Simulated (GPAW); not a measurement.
The system is RbCl.

```
Rb Cl
1.0
     3.93597    0.00000    0.00000
     0.00000    3.93597    0.00000
     0.00000    0.00000    3.93597
Rb Cl
1 1
Direct
  0.00000 0.00000 0.00000
  0.50000 0.50000 0.50000
```

Measurements of this composition are mostly on another form, of space group No. 225.

Base run:

* Program: GPAW 26.7.0
* Functional: r2SCAN
* Potentials or basis: GPAW PAW data sets (gpaw-data 1.2.1)
* Cutoff: 600 eV
* Basis: pw
* k mesh: 7 × 7 × 7
* Occupations: fermi-dirac, width 0.05 eV
* Spin: no spin polarisation

Its results: band gap on the k mesh 5.77 eV, indirect (least direct gap 5.84 eV); pressure -0.1 GPa.

The run is repeated on the same cell with these changes: functional from r2SCAN to PBE. What comes out?

Band gap on the k mesh 4.99 eV, indirect (least direct gap 5.06 eV); pressure 0.9 GPa.

r2SCAN gives the wider gap, since meta-GGAs in the generalised Kohn-Sham scheme recover part of the derivative discontinuity.

Caveats: the PAW data sets were made with another functional, which shifts forces and pressure a little (some runs).

Wall time of the runs with 2 atoms in the input: PBE band structure, 81 s; r2SCAN band structure, 4.6 min. They ran on one thread of Arm Neoverse N1. This isn't a like-for-like benchmark. The hosts were shared with other jobs.
